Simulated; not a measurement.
# CaSi2: relaxation of cell and atoms with BLYP+D4

CaSi2:

```
CELL_PARAMETERS angstrom
1.91913 1.10801 5.27851
-1.91913 1.10801 5.27851
0.00000 -2.21602 5.27851
ATOMIC_POSITIONS crystal
Ca 0.00000 0.00000 0.00000
Si 0.19684 0.19684 0.19684
Si 0.80316 0.80316 0.80316
```

The cell is a database's computed one.

```json
{
 "Program": "unnamed code",
 "Task": "relaxation of cell and atoms",
 "Functional": "BLYP",
 "Dispersion": "D4",
 "Potentials or basis": "built-in PAW",
 "Cutoff": "420 eV (not typed: the program's choice for these potentials)",
 "k mesh": "8 × 8 × 8",
 "Occupations": "fermi-dirac, width 0.05 eV",
 "Spin": "no spin polarisation"
}
```

| Quantity | Value |
| --- | --- |
| Relaxed volume | 22.13 Å³/atom |
| Relaxed cell | a = 5.676 Å, b = 5.676 Å, c = 5.676 Å, α = 39.43°, β = 39.43°, γ = 39.43° |
| Space group after relaxing (to 0.05 Å) | R-3m (No. 166) |
| Energy gained by relaxing | 2.2 meV/atom |
| Ionic steps | 4 |
| Pressure after relaxing | 0.0 GPa |
| Largest force after relaxing | 0.006 eV/Å |

Forces on the atoms (eV/Å):
```
Ca   0.000  0.000  0.000
Si   0.000  0.000  0.006
Si   0.000  0.000 -0.006
```

The path:
| step | energy change (eV) | largest force (eV/Å) | volume (Å³) |
| --- | --- | --- | --- |
| 1 | 0.0000 | 0.2110 | 67.35 |
| 2 | -0.0052 | 0.0779 | 65.88 |
| 3 | -0.0066 | 0.0065 | 66.39 |
| 4 | -0.0065 | 0.0065 | 66.39 |

Final structure:
```xyz
3
Lattice="1.9146 1.1054 5.2280 -1.9146 1.1054 5.2280 0.0000 -2.2108 5.2280" Properties=species:S:1:pos:R:3 pbc="T T T"
Ca    0.0000    0.0000    0.0000
Si    0.0000    0.0000    3.1058
Si    0.0000    0.0000   12.5782
```

Run time: 3.3 s on 2 threads of Intel(R) Xeon(R) 6975P-C (Granite Rapids), on a shared host, peak memory 0.41 GiB.

Caveat: the plane-wave basis is chosen anew once the cell has moved, so the energies of steps on either side of that aren't comparable; the PAW data sets come from PBE, with cores solved anew for the run's functional, which leaves a small shift of forces and pressure.
